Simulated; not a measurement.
# K2ZnTe2: one candidate structure

Aim: relax K2ZnTe2 from this start, structure listed in a database for this formula (Ibam, No. 72), and see where it ends.

Program: an electronic-structure code. Level of theory: DFT PBE, scalar-relativistic, plane waves, PAW. These are calculated values, not measurements.

### Step 1. The starting structure

Symmetry: Ibam, No. 72, orthorhombic system. Conventional cell: a = 7.287 Å, b = 14.093 Å, c = 6.951 Å, α = 90.00°, β = 90.00°, γ = 90.00°. Around K (site symmetry m) lie 2 Zn at 3.50 Å and 6 Te at 3.56 to 3.75 Å. Around Zn (site symmetry 222) lie 4 Te at 2.70 Å. Around Te (site symmetry m) lie 2 Zn at 2.70 Å and 6 K at 3.56 to 3.75 Å.

Coordinates:

```cif
data_structure
_symmetry_space_group_name_H-M 'Ibam'
_symmetry_Int_Tables_number 72
_cell_length_a 7.2870
_cell_length_b 14.0933
_cell_length_c 6.9508
_cell_angle_alpha 90.000
_cell_angle_beta 90.000
_cell_angle_gamma 90.000
_cell_volume 713.83
loop_
_atom_site_label
_atom_site_type_symbol
_atom_site_symmetry_multiplicity
_atom_site_Wyckoff_symbol
_atom_site_fract_x
_atom_site_fract_y
_atom_site_fract_z
_atom_site_occupancy
K1 K 8 j 0.68350 0.85947 0.00000 1
Zn1 Zn 4 a 0.00000 0.00000 0.75000 1
Te1 Te 8 j 0.69396 0.60691 0.00000 1
```

### Step 2. Quick check of gap, pressure and forces

The input, input.yaml:

```yaml
crystal:
  lattice:
    - [-3.6435214772, 7.0466275633, 3.4753976907]
    - [3.6435214772, -7.0466275633, 3.4753976907]
    - [3.6435214772, 7.0466275633, -3.4753976907]
  atoms:
    - { symbol: K, position: [0.85947023, 0.68349592, 0.54296615] }
    - { symbol: K, position: [0.14052977, 0.31650408, 0.45703385] }
    - { symbol: K, position: [0.64052977, 0.18349592, 0.82402569] }
    - { symbol: K, position: [0.35947023, 0.81650408, 0.17597431] }
    - { symbol: Zn, position: [0.75, 0.75, 0.0] }
    - { symbol: Zn, position: [0.25, 0.25, 0.0] }
    - { symbol: Te, position: [0.60690799, 0.69395513, 0.30086312] }
    - { symbol: Te, position: [0.39309201, 0.30604487, 0.69913688] }
    - { symbol: Te, position: [0.89309201, 0.19395513, 0.08704714] }
    - { symbol: Te, position: [0.10690799, 0.80604487, 0.91295286] }
basis:
  ecutwfc: 420
kpoints:
  mp_grid: { grid: [4, 4, 4] }
hamiltonian:
  xc: pbe
scf:
  occupations: { method: gaussian, width: 0.1 }
  lower_state_search: "off"
output:
  forces: true
  stress: true
  eigenvalues: true
```

Command:

```bash
$ dft run input.yaml --threads 1 --pin off --max-ram 2560MiB --backend cpu --events-out ev --progress --plain --runs-dir out
```

Standard output (excerpt; [...] marks lines left out):

```text
Warning: RAYON_NUM_THREADS=1 ignored (pool sized by the plan → 1); use --threads N
[...]
Pseudopotentials: kind: paw
Pseudopotential: K, paw, valence charge 9, recommended cutoff 420 eV (normal), K.paw
Pseudopotential: Zn, paw, valence charge 12, recommended cutoff 420 eV (normal), Zn.paw
Pseudopotential: Te, paw, valence charge 16, recommended cutoff 420 eV (normal), Te.paw
Functional definition: PBE
[...]
Crystal: 10 atoms, lattice volume = 356.917 Å³
Basis set: ecut = 420 eV, 6969 PW (Γ), exchange–correlation on 120×120×120 points (8 copies of the dense FFT grid, shifted against one another)
Bands: 75, of which v1, the nominal top of the filled ones, is band 62 counted from 1 (61 counted from 0)
[...]
E sigma→0 (E₀):  -40717.812080 eV
Fermi energy:    5.657291 eV
[...]
--- Forces (eV/Å), atoms counted from 1 ---
  atom   1  K     -0.01466662    -0.01594295     0.00000000
  atom   2  K      0.01466662     0.01594295     0.00000000
  atom   3  K     -0.01466662     0.01594295     0.00000000
  atom   4  K      0.01466662    -0.01594295     0.00000000
  atom   5  Zn    -0.00000000     0.00000000     0.00000000
  atom   6  Zn     0.00000000     0.00000000     0.00000000
  atom   7  Te     0.07574478     0.09082774     0.00000000
  atom   8  Te    -0.07574478    -0.09082774     0.00000000
[...]
--- Stress (GPa, compression-positive) ---
        0.647905       0.000000       0.000000
        0.000000       0.613910       0.000000
        0.000000       0.000000       0.815979
  P = ⅓ Tr σ = 0.6926 GPa (6.926 kbar)
--- Band table (eV; the first three rows and the last of 18) ---
[...]
```

It took 38 s on 1 thread of Arm Neoverse V1, shared host; peak memory 0.78 GiB.

Read-out: pressure 0.7 GPa, largest force 0.12 eV/Å, gap on this mesh 2.09 eV. The gap decides the next run's mesh: 6×6×6 points and a smearing of 0.02 eV.

(Continued in part 2 of 3.)
